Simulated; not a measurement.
Crystal: LaNiO3.

```
La Ni O
1.0
     2.72680    1.57432    4.36873
    -2.72680    1.57432    4.36873
     0.00000   -3.14864    4.36873
La Ni O
2 2 6
Direct
  0.75000 0.75000 0.75000
  0.25000 0.25000 0.25000
  0.50000 0.50000 0.50000
  0.00000 0.00000 0.00000
  0.29670 0.75000 0.20330
  0.75000 0.20330 0.29670
  0.20330 0.29670 0.75000
  0.70330 0.25000 0.79670
  0.25000 0.79670 0.70330
  0.79670 0.70330 0.25000
```

```yaml
Program: an electronic-structure code
Task: single point
Functional: PBE
Potentials_or_basis: built-in PAW
Cutoff: "420 eV (not typed: the program's choice for these potentials)"
k_mesh: 6 × 6 × 6
Occupations: fermi-dirac, width 0.05 eV
Spin: collinear spin, ferromagnetic start
Starting_moments: "[0.0, 0.0, 1.0, 1.0, 0.0, 0.0, 0.0, 0.0, 0.0, 0.0] μB"
```

On this cell: pressure 2.5 GPa; largest force 0.113 eV/Å; net moment 0.72 μB per cell; site moments La +0.00; Ni +0.30; O +0.01 μB; band gap on the k mesh none (metal or under the smearing width).

The same run follows on a disturbed copy (atoms moved at random, drawn with an rms of 0.05 Å):

```
La Ni O
1.0
     2.72680    1.57432    4.36873
    -2.72680    1.57432    4.36873
     0.00000   -3.14864    4.36873
La Ni O
2 2 6
Direct
  0.75483 0.75365 0.75057
  0.24514 0.25301 0.25277
  0.50984 0.48313 0.50748
  0.00218 0.00124 0.99409
  0.30097 0.74634 0.21005
  0.74691 0.20757 0.29454
  0.19856 0.30634 0.74162
  0.71140 0.24409 0.80366
  0.25763 0.79240 0.70800
  0.79301 0.70882 0.23619
```

Task: What changes?

Result: The energy (extrapolated to zero smearing) moves by +13.5 meV/atom; pressure 2.9 GPa; largest force 1.319 eV/Å; net moment 0.65 μB per cell; site moments La +0.00; Ni +0.28, +0.26; O +0.01, +0.02 μB; band gap on the k mesh none (metal or under the smearing width).

Forces on the atoms (eV/Å):
```
La  -0.070 -0.188 -0.227
La   0.249  0.124  0.099
Ni  -1.123  0.606  0.334
Ni   0.630 -0.491  0.714
O   -0.365  0.187 -0.250
O    0.558 -0.107 -0.129
O    0.257 -0.347 -0.051
O   -0.597  0.209 -0.531
O    0.106  0.230 -0.104
O    0.355 -0.223  0.146
```

Stress tensor (GPa, compression positive):
```
 3.48  0.09 -0.01
 0.09  2.17 -0.37
-0.01 -0.37  2.93
```

Caveats: semilocal functionals often make such compounds metallic where correlation or magnetic order opens a gap, which also shifts bond lengths.

Timing: of two timed runs behind this (PBE single point; inputs of 10 atoms), the shorter needed 16 s of wall time and the longer 85 s, on 4 threads of Arm Neoverse V1. Launch command: `dft run input.yaml --threads 4 --pin off --max-ram 11264MiB --backend cpu --events-out ev --progress --plain --runs-dir out`. The hosts were shared, so the times are rough. The program was a development build.
